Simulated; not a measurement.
## Permittivity against band gap in insulators

Plane-wave DFT, PBE, scalar-relativistic PAW potentials, cutoff 420 eV, no spin-orbit coupling; no spin polarisation. Relaxed crystals; ε∞, Born charges and zone-centre modes by linear response, the static permittivity ε0 as ε∞ plus the sum over polar modes (harmonic, 0 K, means of the diagonal; stability checked at Γ only), gaps on the k mesh. A strong mode gives over 5 % of ε0 − ε∞. A star marks a structure that wasn't matched here to a measured phase, so it may never have been made and needn't be stable; unstarred phases aren't always the most stable ones.

```tsv
crystal	k mesh	gap (eV)	ε∞	largest Born charge (e)	lowest strong polar mode (cm⁻¹)
Sc₃AlN₄ (P-43m)*	6×6×6	2.45	6.30	3.00	509
Si₃N₄ (P6_3/m)	6×6×8	4.27	4.28	3.37	356
YOF (R-3m)	6×6×6	4.98	3.41	3.68	212
Al₂O₃ (R-3c)	6×6×6	5.85	3.27	2.99	373
Si₂N₂O (Cmc2_1)	6×6×6	4.91	3.38	3.34	353
SiO₂ (P3_121)	6×6×4	5.68	2.43	3.40	350
```

Q: Order these by static permittivity, and say what decides it.

A: YOF (R-3m) 14.1, Sc₃AlN₄ (P-43m)* 12.3, Al₂O₃ (R-3c) 11.0, Si₃N₄ (P6_3/m) 8.2, Si₂N₂O (Cmc2_1) 6.3, SiO₂ (P3_121) 4.6. The lattice part ε0 − ε∞ is a sum over polar modes of terms that go as (mode charge)²/(Mω² V), with M the moving mass and V the cell volume. Mω² is the mode's spring constant, so weak springs, large Born charges and dense packing raise it. It is largest in YOF (R-3m) (10.7), which also has the lowest strong polar mode.

Q: How thick may each film be at an equivalent oxide thickness of 1 nm, and which holds back direct tunnelling best?

A: A film of permittivity κ = ε0 and thickness t has the capacitance of SiO₂ (κ = 3.9) of thickness t × 3.9/κ, so t = κ/3.9 nm: Sc₃AlN₄ (P-43m)* 3.2 nm, Si₃N₄ (P6_3/m) 2.1 nm, YOF (R-3m) 3.6 nm, Al₂O₃ (R-3c) 2.8 nm, Si₂N₂O (Cmc2_1) 1.6 nm, SiO₂ (P3_121) 1.2 nm. The tunnelling current falls as exp(−2t√(2m*Φ)/ħ), so at fixed capacitance the exponent goes as κ√(m*Φ). Band offsets and tunnelling masses weren't computed; with a barrier in proportion to the gap and equal masses the measure is κ√E_g: YOF (R-3m) 31, Al₂O₃ (R-3c) 27, Sc₃AlN₄ (P-43m)* 19, Si₃N₄ (P6_3/m) 17, Si₂N₂O (Cmc2_1) 14, SiO₂ (P3_121) 11. By it YOF (R-3m) leads, with the highest κ too. A real choice also needs offsets of over 1 eV to both bands of the channel, stability against it, and few traps; Kohn–Sham gaps are too small and ε∞ somewhat too large, and films are often amorphous or of another phase.

Cost: about 40 core-minutes for the runs cited, on AMD EPYC 9R45 (Zen 5), Intel Xeon 6975P-C (Granite Rapids), AMD EPYC (Zen 3) (shared hosts).